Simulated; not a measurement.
# CdPS3: work and stress of cleavage

Theory: DFT PBE+D3(BJ), scalar-relativistic, plane waves, PAW. The runs took a 420 eV cutoff, a Γ-centred 5×4×3 mesh and Gaussian smearing (0.05 eV). No spin polarisation. Energies are free energies at this smearing, counted from the undisturbed cell; pressure is positive in compression.

Zero of the scan (relaxed at this level; it needn't be the usual structure):

```xyz
20
Lattice="-6.1975 0.0000 0.0158 2.0166 0.0000 -6.5073 0.0000 -10.7395 0.0000" Properties=species:S:1:pos:R:3 pbc="T T T"
Cd    0.0000   -9.7806    0.0000
Cd   -3.0988   -4.4108    0.0079
Cd    0.0000   -2.6515    0.0000
Cd   -3.0988   -8.0212    0.0079
P    -1.0842   -0.8463   -5.3751
P    -4.1829   -6.2160   -5.3672
P    -3.0968   -0.8463   -1.1164
P     0.0020   -6.2160   -1.1243
S    -0.1112   -2.5390   -4.7891
S    -3.2100   -7.9087   -4.7812
S    -4.0697   -2.5390   -1.7023
S    -0.9709   -7.9087   -1.7103
S    -1.1350   -0.8463   -1.6752
S    -4.2337   -6.2160   -1.6673
S    -3.0459   -0.8463   -4.8163
S     0.0528   -6.2160   -4.8242
S    -4.0697   -9.8931   -1.7023
S    -0.9709   -4.5233   -1.7103
S    -0.1112   -9.8931   -4.7891
S    -3.2100   -4.5233   -4.7812
```

The cut lies on the cell's a–b face, a (0 -1 0) plane (indices in the standard cell, whose axes needn't be the Cartesian ones shown) of area 40.30 Å², between layers 1.69 Å apart. Vector c is lengthened by d along the normal with the atoms' Cartesian places fixed: one unrelaxed cut a cell. The traction is positive where the two halves pull on each other.

```csv
d (Å),energy (J/m²),traction (GPa)
-0.30,0.70,-55.2
0.00,0.00,0.0
0.25,0.25,16.9
0.50,0.74,21.1
0.75,1.26,19.7
1.00,1.71,16.3
1.50,2.31,8.4
2.00,2.62,4.3
3.00,2.84,1.0
4.50,2.91,0.2
6.00,2.94,0.1
```

**Question.** What are the work of separation and the cleavage stress, and do they fit the universal binding curve?

**Answer.** The energy levels off near W ≈ 2.94 J/m² (the traction is down to 0.1 GPa), the energy of the two unrelaxed faces, 1.47 J/m² each on average. The largest sampled traction is 21.1 GPa at d = 0.50 Å, and a parabola through it and its two neighbours peaks at σ_max ≈ 21.2 GPa, d ≈ 0.56 Å. The curve E = W[1 − (1 + d/ℓ)exp(−d/ℓ)] peaks in traction at d = ℓ with σ_max = W/(eℓ); with 1 J/m² per Å = 10 GPa this W and σ_max give ℓ = 0.51 Å. A parabola through that curve at the same three d peaks at 0.55 Å, against 0.56 Å here, a fair fit. The cut parts unlike faces (Cd/S and P/S); in an ionic crystal that makes them polar, and the energy then depends on the thickness of the slab. The opened faces are metallic here, and spin polarisation, left out, could lower W. Real crystals break at far lower stress, because cracks concentrate it, and on the plane of lowest W, which needn't be this one.

The cut is rigid; relaxing the faces lowers these energies and usually the stresses.

The gap closes along the scan, which can put kinks into the curve.

Cost: 11 runs of about 21 core-minutes in all, on Arm Neoverse V2 (shared hosts).